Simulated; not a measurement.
A run of the program:

The input input.yaml:

```yaml
crystal:
  lattice:
    - [2.904, 0.0, 0.0]
    - [0.0, 2.904, 0.0]
    - [0.0, 0.0, 8.954]
  atoms:
    - { symbol: Cd, position: [0.5, 0.0, 0.87] }
    - { symbol: Cd, position: [0.0, 0.5, 0.13] }
    - { symbol: Ti, position: [0.5, 0.0, 0.392] }
    - { symbol: Ti, position: [0.0, 0.5, 0.608] }
hamiltonian:
  xc: pbe
  pseudopotentials: { kind: paw }
kpoints:
  mp_grid: { grid: [9, 9, 3] }
scf:
  occupations: { method: fermi_dirac, width: 0.05 }
output:
  forces: true
  stress: true
  eigenvalues: true
  write_density: true
  write_potential: true
  elf: true
  volumetric_format: npy
```

Potentials or basis: built-in PAW.

Command:

```console
$ dft run input.yaml --threads 2 --pin off --max-ram 5120MiB --backend cpu --events-out ev --progress --plain --runs-dir out
```

Hardware: 2 threads of Intel(R) Xeon(R) Processor @ 2.70GHz, with other jobs on the host.

**Question.** How long does it take, and how much memory?

**Answer.** Wall time 4.3 s on 2 threads of Intel(R) Xeon(R) Processor @ 2.70GHz, on a shared host, peak memory 0.42 GiB. Counts: scf iterations 7, plane waves 1465, k points 30, bands 39.
